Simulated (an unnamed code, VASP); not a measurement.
## One calculation of GaSb, two programs

```
CELL_PARAMETERS angstrom
0.00000 3.06615 3.06615
3.06615 0.00000 3.06615
3.06615 3.06615 0.00000
ATOMIC_POSITIONS crystal
Ga 0.00000 0.00000 0.00000
Sb 0.75000 0.75000 0.75000
```

Alike in both runs: functional r2SCAN; k mesh 10 × 10 × 10; occupations gaussian, width 0.02 eV; no spin polarisation.

The unnamed code relaxed the structure, and its values are those at the end. VASP's run is a single point on that final structure, the one shown.

```csv
,VASP,unnamed code
version,VASP 6.6.1,unnamed code
potentials or method,"VASP PAW PBE potentials, release 64 (Ga_d, Sb)","scalar-relativistic, plane waves, PAW"
plane-wave cutoff (eV),520,500
valence electrons in the cell,18,28
```

The unnamed code gave:

| Property | Result |
| --- | --- |
| gap on the k mesh at the Fermi level (eV) | 0.41 |
| least direct gap on the mesh (eV) | 0.41 |
| pressure (GPa) | 0.0 |

Problem. Estimate VASP's values.

Solution. gap on the k mesh at the Fermi level (eV): 0.40; least direct gap on the mesh (eV): 0.40; pressure (GPa): 0.1.

With one functional, cell and mesh, what is left measures potentials, basis and numerics. The two sets of potentials don't hold the same shells in valence.

Caveats: the PAW data sets were made with another functional, which shifts forces and pressure a little (VASP); spin-orbit coupling is left out, which moves the levels of the heavy elements. r2SCAN opens gaps a little over a GGA but as a rule still falls short of measured ones. A k mesh can miss the band edges.
